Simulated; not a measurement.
SiRu2: start and end of a relaxation

A trial structure of SiRu2 was built thus: random cell by space group and Wyckoff sites (F-43m, No. 216). Its size is a rough estimate.

start:

Space group F-43m (No. 216). a = 5.672 Å, b = 5.672 Å, c = 5.672 Å, α = 90.00°, β = 90.00°, γ = 90.00°
```
atom  site  symmetry       x       y       z
  Si    4a      -43m  0.0000  0.0000  0.0000
  Ru    4c      -43m  0.2500  0.2500  0.2500
  Ru    4b      -43m  0.5000  0.0000  0.0000
```

The calculation used DFT PBE, scalar-relativistic, plane waves, PAW. Cutoff 420 eV, Gaussian smearing, Γ-centred meshes. Cell and atoms relax first on a coarse mesh and then on a finer one. In between, the cell is made exact in the group found at 0.06 Å. In metals the finer mesh still leaves noise of several meV/atom or more. The steps can't lower the symmetry of their start. No spin polarisation in the relaxation; trial moments died out in a coarse test.

end:

Space group F-43m (No. 216). a = 5.740 Å, b = 5.740 Å, c = 5.740 Å, α = 90.00°, β = 90.00°, γ = 90.00°
```csv
atom,site,symmetry,x,y,z
Si,4a,-43m,0.0000,0.0000,0.0000
Ru,4c,-43m,0.2500,0.2500,0.2500
Ru,4b,-43m,0.5000,0.0000,0.0000
```

The symmetry stays F-43m (No. 216). The volume per atom grows by 3.6 %, from 15.2 to 15.8 Å³. The shortest distance goes from 2.46 Å (Si–Ru and Ru–Ru) to 2.49 Å (Si–Ru and Ru–Ru).

- Volume per atom: 15.76 Å³
- Density: 8.09 g/cm³
- Energy over the elements: +0.02 eV/atom
- Gap on the 14×14×14 mesh of the 3-atom cell: 0 eV (a metal)

Formation energies are uncorrected and refer to the elements' standard structures at the same level. The formation energy is too near zero to say whether this cell lies below the elements.

The last run used Gaussian smearing of 0.10 eV. For metals, differences of a few meV/atom aren't resolved. A later test with randomly moved atoms came back to the same energy, though modes that don't fit the test's cell weren't probed. In all, the 3 runs took 53 s on 1 thread of Intel(R) Xeon(R) Platinum 8488C (Sapphire Rapids), on a shared host. Another cell of SiRu2 relaxed alike, in Pnma (a Materials Project cell), lies 0.41 eV/atom lower, so this cell isn't the stable form at this level.
